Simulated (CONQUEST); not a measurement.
The system is AlAs.

```xyz
4
Lattice="4.0028 0.0000 0.0000 0.0000 4.0028 0.0000 0.0000 0.0000 5.6608" Properties=species:S:1:pos:R:3 pbc="T T T"
As    0.0000    2.0014    1.4152
As    2.0014    0.0000    4.2456
Al    0.0000    0.0000    0.0000
Al    2.0014    2.0014    2.8304
```

- Program: CONQUEST 1.3
- Task: single point
- Functional: PBE
- Potentials or basis: PseudoDojo NC PBE, DZ, grid cutoff 120 Ha
- k mesh: 7 × 7 × 5
- Occupations: fermi-dirac, width 0.05 eV
- Spin: no spin polarisation

On this cell: pressure 4.6 GPa; largest force zero by symmetry; band gap on the k mesh 1.76 eV.

The same run follows on a disturbed copy (atoms moved at random, drawn with an rms of 0.05 Å):

```xyz
4
Lattice="4.0028 0.0000 0.0000 0.0000 4.0028 0.0000 0.0000 0.0000 5.6608" Properties=species:S:1:pos:R:3 pbc="T T T"
As    1.9502    3.9937    4.2431
As    3.9516    1.9923    1.4127
Al    1.9962    2.0192    2.7889
Al    3.9976    0.0178    5.6193
```

Task: What does the disturbed cell give?

Result: The energy moves by +11.1 meV/atom; pressure 4.9 GPa; largest force 0.707 eV/Å; band gap on the k mesh 1.57 eV.

Forces on the atoms (eV/Å):
```
As   0.522  0.228 -0.416
As   0.522  0.228 -0.416
Al  -0.518 -0.242  0.415
Al  -0.518 -0.242  0.415
```

Caveats: the atomic basis is small; an odd mesh through Γ misses points on the zone boundary, where band edges often lie; the basis of atomic orbitals isn't converged, which shifts pressures, moduli and gaps; the run breaks the cell's symmetry a little (some runs).

Run times: two timed runs behind this (PBE single point) needed 21 s of wall time each, on one thread of Intel Xeon Gold 6455B (Sapphire Rapids). Launch command: `Conquest`. The hosts were shared, so the times are rough.
